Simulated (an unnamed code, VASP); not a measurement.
**Si: VASP beside the unnamed code**

```
Si
1.0
     0.00000    2.72211    2.72211
     2.72211    0.00000    2.72211
     2.72211    2.72211    0.00000
Si
2
Direct
  0.50000 0.50000 0.50000
  0.75000 0.75000 0.75000
```

Alike in both runs: functional r2SCAN; k mesh 10 × 10 × 10; occupations gaussian, width 0.02 eV; no spin polarisation.

The unnamed code relaxed the structure, and its values are those at the end. VASP's run is a single point on that final structure, the one shown.

```csv
,VASP,unnamed code
version,VASP 6.6.1,unnamed code
potentials or method,"VASP PAW PBE potentials, release 64 (Si)","scalar-relativistic, plane waves, PAW"
plane-wave cutoff (eV),520,500
valence electrons in the cell,8,8
```

|  | VASP | unnamed code | unnamed code less VASP |
| --- | --- | --- | --- |
| gap on the k mesh at the Fermi level (eV) | 0.79 | 0.78 | -0.015 |
| least direct gap on the mesh (eV) | 2.75 | 2.74 | -0.016 |
| pressure (GPa) | -0.2 | 0.0 | +0.24 |

With one functional, cell and mesh, what is left measures potentials, basis and numerics.

Caveats: the PAW data sets were made with another functional, which shifts forces and pressure a little (VASP). r2SCAN opens gaps a little over a GGA but as a rule still falls short of measured ones. A k mesh can miss the band edges.
